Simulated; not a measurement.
**Energy landscape near a AlAgS2 structure**

Level of theory: DFT PBE, scalar-relativistic, plane waves, PAW.

Settings: cutoff 420 eV, Γ-centred mesh 9×9×4 on the computed 4-atom cell, Gaussian smearing of 0.02 eV; no spin polarisation.

Reference cell:

```
Al Ag S
1.0
     3.50000    0.00000    0.00000
    -1.75000    3.03109    0.00000
     0.00000    0.00000    6.84000
Al Ag S
1 1 2
Direct
  0.00000 0.00000 0.00000
  0.33333 0.66667 0.54500
  0.33333 0.66667 0.18600
  0.66667 0.33333 0.81400
```

Each variant moves atoms of this cell by the vectors given, if any (Å), and then applies a symmetric strain (tensor components, Cartesian axes). The reference cell isn't relaxed at this level. Energies are per atom at zero smearing, counted from the lowest variant. Pressure is positive in compression.

1. no strain; moves: S3 (0.001, -0.038, -0.025)
2. no strain; moves: Ag2 (0.001, 0.043, 0.012)
3. strain (xx yy zz yz xz xy, %) 0.38 0.38 -2.62 0.00 0.00 0.00; moves: Al1 (0.000, 0.000, 0.276); Ag2 (0.000, 0.000, -0.406); S3 (0.000, 0.000, 0.067); S4 (0.000, 0.000, 0.063)
4. strain (xx yy zz yz xz xy, %) 0.76 0.76 6.76 0.00 0.00 0.00; moves: Al1 (0.000, 0.000, 0.165); Ag2 (0.000, 0.000, 0.087); S3 (0.000, 0.000, -0.234); S4 (0.000, 0.000, -0.018)
5. strain (xx yy zz yz xz xy, %) -1.80 -1.80 1.20 0.00 0.00 0.00; moves: Al1 (0.000, 0.000, -0.089); Ag2 (0.000, 0.000, -0.108); S3 (0.000, 0.000, 0.423); S4 (0.000, 0.000, -0.227)
6. strain (xx yy zz yz xz xy, %) 0.65 0.65 6.65 0.00 0.00 0.00; moves: Al1 (0.000, 0.000, -0.030); Ag2 (0.000, 0.000, 0.185); S3 (0.000, 0.000, -0.396); S4 (0.000, 0.000, 0.241)

```
result  ΔE (meV/atom) P (GPa) largest force (eV/Å) gap on mesh (eV)
     A          160.7     2.29                  3.16              0.45
     B            0.0     3.37                  1.04              1.79
     C            3.3     3.68                  1.14              1.77
     D          616.5    11.93                 11.77              0.09
     E          487.7    17.53                 10.08              1.69
     F          411.7    10.63                  4.34              0.26
```

Question: Which variant gave which result?

Answer: A is 4, B is 2, C is 1, D is 5, E is 3, F is 6.

An odd mesh misses points on the zone edge, so a gap read on it can be too wide.

Run times: 6 timed runs behind this (PBE single point; inputs of 4 atoms) took 16 to 56 s of wall time each (median 21 s), on one thread (processor not recorded). Launch command: `dft run input.yaml --threads 1 --pin off --max-ram 1331MiB --backend cpu --events-out ev --progress --plain --runs-dir out`. The program was a development build.
